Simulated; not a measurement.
Crystal: BaSi2.

```xyz
3
Lattice="4.0620 0.0000 0.0000 -2.0310 3.5178 0.0000 0.0000 0.0000 5.4091" Properties=species:S:1:pos:R:3 pbc="T T T"
Ba    0.0000    0.0000    0.0000
Si    0.0000    2.3452    2.3571
Si    2.0310    1.1726    3.0520
```

The cell is a database's computed one.

| Quantity | Value |
| --- | --- |
| Program | unnamed code |
| Task | relaxation of cell and atoms |
| Functional | RPBE |
| Dispersion | D4 |
| Potentials or basis | built-in PAW |
| Cutoff | 420 eV (not typed: the program's choice for these potentials) |
| k mesh | 8 × 8 × 5 |
| Occupations | fermi-dirac, width 0.05 eV |
| Spin | no spin polarisation |

At the start: volume 25.76 Å³/atom.

How do energy, volume and symmetry change on relaxing?

It ends after 6 steps and the volume is 24.81 Å³/atom (-3.7 %); space group P-3m1 (No. 164, to 0.05 Å).

Step by step:
| step | energy change (eV) | largest force (eV/Å) | volume (Å³) |
| --- | --- | --- | --- |
| 1 | 0.0000 | 0.0768 | 77.29 |
| 2 | -0.0158 | 0.1358 | 74.32 |
| 3 | -0.0179 | 0.0474 | 74.71 |
| 4 | -0.0182 | 0.0196 | 74.53 |
| 5 | -0.0184 | 0.0017 | 74.44 |
| 6 | -0.0182 | 0.0017 | 74.44 |

Final structure:
```
Ba Si
1.0
     4.01751    0.00000    0.00000
    -2.00876    3.47927    0.00000
     0.00000    0.00000    5.32541
Ba Si
1 2
Cartesian
  0.0000 0.0000 0.0000
  0.0000 2.3195 2.3142
  2.0088 1.1598 3.0112
```

Caveat: the plane-wave basis is chosen anew once the cell has moved, so the energies of steps on either side of that aren't comparable; the PAW data sets come from PBE, with cores solved anew for the run's functional, which leaves a small shift of forces and pressure.

The RPBE+D4 cell relaxation behind this (3 atoms in its input) took 5.1 s of wall time on 2 threads of Intel Xeon Platinum 8488C (Sapphire Rapids), with a peak memory of 0.45 GiB. The command was `dft run input.yaml --threads 2 --pin off --max-ram 5632MiB --backend cpu --events-out ev --progress --plain --runs-dir out`. The host was shared, and the program was a development build.
